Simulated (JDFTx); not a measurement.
Crystal: HgF2.

```
Hg F
1.0
     0.00000    2.77000    2.77000
     2.77000    0.00000    2.77000
     2.77000    2.77000    0.00000
Hg F
1 2
Cartesian
  0.0000 0.0000 0.0000
  4.1550 4.1550 4.1550
  1.3850 1.3850 1.3850
```

- Program: JDFTx 1.7.0 (patched build)
- Task: relaxation of cell and atoms
- Functional: LDA
- Potentials or basis: PseudoDojo-SR-LDA-0.4.1-standard with smoothed tails
- Cutoff: 1143 eV
- Density cutoff: 9143 eV
- k mesh: 8 × 8 × 8
- Occupations: fermi-dirac, width 0.05 eV
- Spin: no spin polarisation

At the start: pressure -5.3 GPa; volume 14.17 Å³/atom.

Q: Where does the relaxation end?

A: Over 6 steps the energy falls by 12.2 meV/atom and the volume is 13.47 Å³/atom (-4.9 %); space group Fm-3m (No. 225, to 0.05 Å).

Step by step:
```tsv
step	energy change (eV)	largest force (eV/Å)	pressure (GPa)	volume (Å³)
1	0.0000	0.0000	-5.34	42.51
2	-0.0137	0.0000	-4.31	42.05
3	-0.0366	0.0000	0.31	40.31
4	-0.0367	0.0000	0.00	40.41
5	-0.0367	0.0000	0.00	40.41
6	-0.0367	0.0000	0.00	40.41
```

Final structure:
```cif
data_structure
_symmetry_space_group_name_H-M 'P 1'
_symmetry_Int_Tables_number 1
_cell_length_a 3.8520
_cell_length_b 3.8520
_cell_length_c 3.8520
_cell_angle_alpha 60.000
_cell_angle_beta 60.000
_cell_angle_gamma 60.000
_cell_volume 40.41
loop_
_atom_site_label
_atom_site_type_symbol
_atom_site_fract_x
_atom_site_fract_y
_atom_site_fract_z
_atom_site_occupancy
Hg1 Hg 0.00000 0.00000 0.00000 1
F1 F 0.75000 0.75000 0.75000 1
F2 F 0.25000 0.25000 0.25000 1
```

Run time: the LDA cell relaxation behind this (3 atoms in its input) needed 3.9 min on 2 threads of Arm Neoverse V2. Command: `jdftx -c 2 -i HgF2.in -o HgF2.out`. The host was shared with other jobs, which can slow a run.
